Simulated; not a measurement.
CuO (Tenorite):

```
CELL_PARAMETERS angstrom
2.34185 -1.71130 0.00000
2.34185 1.71130 0.00000
-0.85003 0.00000 5.05787
ATOMIC_POSITIONS crystal
Cu 0.50000 0.00000 0.50000
Cu 0.00000 0.50000 0.00000
O 0.41840 0.58160 0.75000
O 0.58160 0.41840 0.25000
```

| Property | Result |
| --- | --- |
| Program | unnamed code |
| Task | relaxation of cell and atoms |
| Functional | PBE |
| Potentials or basis | built-in PAW |
| Cutoff | 420 eV (not typed: the program's choice for these potentials) |
| k mesh | 10 × 10 × 5 |
| Occupations | fermi-dirac, width 0.05 eV |
| Spin | no spin polarisation |

At the start: volume 10.13 Å³/atom.

How do energy, volume and symmetry change on relaxing?

It ends after 20 steps and the volume is 11.20 Å³/atom (+10.5 %); space group P4_2/mmc (No. 131, to 0.05 Å).

Step by step:
```
step  energy change (eV)  largest force (eV/Å)  volume (Å³)
   1              0.0000                0.2627        40.54
   2             -0.0532                0.2513        41.89
   3             -0.0975                0.0933        43.50
   4             -0.1132                0.0508        43.65
   5             -0.1183                0.0014        43.59
   6             -0.1183                0.0075        43.68
   7             -0.1187                0.0008        43.63
   8             -0.1666                0.0025        43.63
   9             -0.1858                0.0050        44.25
  10             -0.1922                0.0015        44.64
  11             -0.1928                0.0005        44.58
  12             -0.1927                0.0005        44.59
  13             -0.2061                0.0022        44.59
  14             -0.2096                0.0005        44.73
  15             -0.2099                0.0009        44.78
  16             -0.2121                0.0007        44.78
  17             -0.2125                0.0005        44.80
  18             -0.2126                0.0004        44.80
  19             -0.2127                0.0002        44.80
  20             -0.2127                0.0002        44.80
```

Final structure:
```
CELL_PARAMETERS angstrom
2.08215 -2.08328 0.16379
2.08215 2.08328 0.16379
-0.40202 0.00000 5.13287
ATOMIC_POSITIONS crystal
Cu 0.50000 0.00000 0.50000
Cu 0.00000 0.50000 0.00000
O 0.50008 0.49992 0.75000
O 0.49992 0.50008 0.25000
```

Caveat: the plane-wave basis is chosen anew once the cell has moved, so the energies of steps on either side of that aren't comparable; the pressure holds a Pulay correction of +0.6 GPa for the finite cutoff; the volume moved by +11 % from the deposited cell, more than functionals usually miss; the run has no spin polarisation.

Time and hardware: the PBE cell relaxation behind this (4 atoms in its input) took 4.5 min on 2 threads of Intel Xeon at 2.5 GHz (Skylake/Cascade Lake), with a peak memory of 0.47 GiB. The command was `dft run input.yaml --threads 2 --pin off --max-ram 5632MiB --backend cpu --events-out ev --progress --plain --runs-dir out`. The host was shared, so the time is rough. The program was a development build.
